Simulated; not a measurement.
Input and command of a calculation (plane waves; scalar-relativistic PAW potentials unless the input names others):

```yaml
crystal:
  lattice:
    - [2.9701400286, 0.0, 0.0]
    - [-1.4850700143, 2.5722167176, 0.0]
    - [0.0, 0.0, 4.6613996094]
  atoms:
    - { symbol: Ag, position: [0.3333333333, 0.6666666667, 0.25] }
    - { symbol: Ag, position: [0.6666666667, 0.3333333333, 0.75] }
basis:
  ecutwfc: 420
kpoints:
  mp_grid: { grid: [24, 24, 12] }
hamiltonian:
  xc: pbe
scf:
  occupations: { method: fixed }
  max_iter: 80
output:
  forces: true
  eigenvalues: true
  stress: true
```

```bash
dft run input.yaml --threads 1 --pin off --max-ram 2560MiB --backend cpu --events-out ev --progress --plain --runs-dir out
```

Abridged log:
```
Pseudopotentials: kind: paw
Pseudopotential: Ag, paw, valence charge 19, recommended cutoff 420 eV (normal)
Functional definition: PBE
Crystal: 2 atoms, lattice volume = 35.612 Å³
Basis set: ecut = 420 eV, 687 PW (Γ), exchange–correlation on 40×40×64 points (8 copies of the dense FFT grid, shifted against one another)
Bands: 23, of which v1, the nominal top of the filled ones, is band 19 counted from 1 (18 counted from 0)
Symmetry: 24 space group operations
Space group: P63/mmc (ITA 194), of the structure as read, at distance tolerance 3.3e-5 Å
k-points: 427 of 6912
Initial density: superposition of atomic densities (neutral atoms: chi_scale 0, normalization atom), corrected by the library's trained network
Initial wavefunctions: pseudopotential atomic-orbital guess
Functional: x = pbe(κ = 0.804, μ = 0.21951497), c = pbe(β = 0.06672455)
SCF iter   1: F=—  HF=-15179.987364 eV  |F-HF|=—  |Δ(HF+E_count)|=         —  Δρ=1.08e-2  dr2=3.44e-2  ethr=1.77e-3  ⟨swp⟩=4.1  Hψ=33320  notcnv=0  defer=693
SCF iter   2: F=—  HF=-15179.976816 eV  |F-HF|=—  |Δ(HF+E_count)|=   1.05e-2  Δρ=4.63e-3  dr2=4.97e-3  ethr=9.05e-5  ⟨swp⟩=2.5  Hψ=19530  notcnv=0  defer=792
SCF iter   3: F=—  HF=-15179.975231 eV  |F-HF|=—  |Δ(HF+E_count)|=   1.59e-3  Δρ=1.92e-3  dr2=1.12e-3  ethr=1.31e-5  ⟨swp⟩=2.2  Hψ=17665  notcnv=0  defer=795
SCF iter   4: F=—  HF=-15179.974934 eV  |F-HF|=—  |Δ(HF+E_count)|=   2.98e-4  Δρ=2.66e-4  dr2=6.39e-6  ethr=2.94e-6  ⟨swp⟩=2.0  Hψ=15243  notcnv=0  defer=793
SCF iter   5: F=—  HF=-15179.974931 eV  |F-HF|=—  |Δ(HF+E_count)|=   3.34e-6  Δρ=1.49e-5  dr2=2.33e-8  ethr=1.68e-8  ⟨swp⟩=2.0  Hψ=17082  notcnv=0  defer=2
SCF iter   6: F=-15179.974930 eV  HF=-15179.974930 eV  |F-HF|=8.79e-10  |Δ(HF+E_count)|=   8.55e-8  Δρ=2.37e-6  dr2=7.57e-10  ethr=6.12e-11  ⟨swp⟩=3.6  Hψ=38283  notcnv=0
SCF 1 converged in 6 iterations: F = -15179.974930 eV  dr2 = 7.57e-10
SCF converged after 6 iterations
Free energy (F): -15179.974930 eV
Harris-Foulkes:  -15179.974930 eV  (|F-HF|=8.79e-10)
Internal energy: -15179.974930 eV  (E = F + TS)
E sigma→0 (E₀):  -15179.974930 eV
Fermi energy:    20.176952 eV
--- Forces (eV/Å), atoms counted from 1 ---
  atom   1  Ag     0.00000000     0.00000000     0.00000000
  atom   2  Ag     0.00000000     0.00000000     0.00000000
--- Stress (GPa, compression-positive) ---
        8.089022       0.000000       0.000000
        0.000000       8.089022       0.000000
        0.000000       0.000000      -7.242878
  P = ⅓ Tr σ = 2.9784 GPa (29.784 kbar)
```

Problem. Find the fault.

Solution. The fault is fixed occupations on a metal: they fill the same number of bands at every k-point, while the true filling differs from point to point (scf.occupations: {"method": "gaussian", "width": 0.15} → {"method": "fixed"}, the first being the value of the sound run). Setting it back cures it. The log, from which this was withheld above, says: «WARN: a fill by count may have filled part of one level: at k-index 13 the highest filled band, 13.001726 eV, and the lowest empty band, 13.001726 eV, stand 0.000e0 eV apart, within the solve's uncertainty, 3.162e-4 eV. If they are one level, whatever splits it, however little, can move the result. A smearing (`scf.occupations.method` with a `width`) well over the split that the run's distortions make …» The run converged all the same, with an energy at zero smearing 555 meV/atom above the reference's, pressure 2.98 GPa, largest force 0.000 eV/Å, no gap on the mesh, so convergence alone doesn't show that an input is right. A reference run from the same start on usual settings converged with pressure 0.58 GPa, largest force 0.000 eV/Å, no gap on the mesh.

It took 17 s on 1 thread of Intel(R) Xeon(R) Platinum 8259CL CPU @ 2.50GHz (Skylake/Cascade Lake) (shared host), peak memory 0.53 GiB.